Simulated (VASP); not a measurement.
Write the native input for VASP 6.6.1 that does the following.

```yaml
Task: single point
Functional: PBE
Potentials_or_basis: VASP PAW PBE potentials, release 64 (Zr_sv, H)
Cutoff: 520 eV
k_mesh: 16 × 16 × 16
Occupations: gaussian, width 0.1 eV
Spin: no spin polarisation
Dipole_correction: no
Further_INCAR_settings: ALGO = Normal; EDIFF = 1e-07; NBANDS = 14
```

The structure of ZrH2 lies in POSCAR:

```
ZrH2
1.0
    0.0000000000      2.4039170295      2.4039170295
    2.4039170295      0.0000000000      2.4039170295
    2.4039170295      2.4039170295      0.0000000000
Zr H
1 2
Direct
    0.0000000000      0.0000000000      0.0000000000
    0.2500000000      0.2500000000      0.2500000000
    0.7500000000      0.7500000000      0.7500000000
```

The cell isn't the ideal one: Nb -> Zr on all its sites, cell and atoms relaxed.

These files were run (other wordings do the same):

INCAR

```
PREC     = Accurate       # precision mode
ENCUT    = 520            # plane-wave cutoff, eV
EDIFF    = 1E-7           # SCF threshold, eV
ISMEAR   = 0              # smearing method
SIGMA    = 0.1            # smearing width, eV
LREAL    = False          # projectors in reciprocal space
LASPH    = True           # aspherical terms in the spheres
NELM     = 100            # most SCF steps
ALGO     = Normal         # electronic algorithm
ISIF     = 2              # what is computed and relaxed
LWAVE    = False          # write WAVECAR
LCHARG   = False          # write CHGCAR
GGA      = PE             # functional
NBANDS   = 14             # bands
```

KPOINTS

```
Automatic mesh
0
Gamma
  16 16 16
```

Potentials or basis: VASP PAW PBE potentials, release 64 (Zr_sv, H).

Launch:

```console
$ cat potpaw_PBE.64/Zr_sv/POTCAR potpaw_PBE.64/H/POTCAR > POTCAR
$ mpirun -np 1 vasp_std > vasp.out
```

Results of the run:

```json
{"Pressure": "0.0 GPa", "Band gap on the k mesh": "none (metal or under the smearing width)"}
```

Wall time 36 s on 1 thread of Intel(R) Xeon(R) Platinum 8559C (Emerald Rapids) (shared host), peak memory 0.19 GiB.
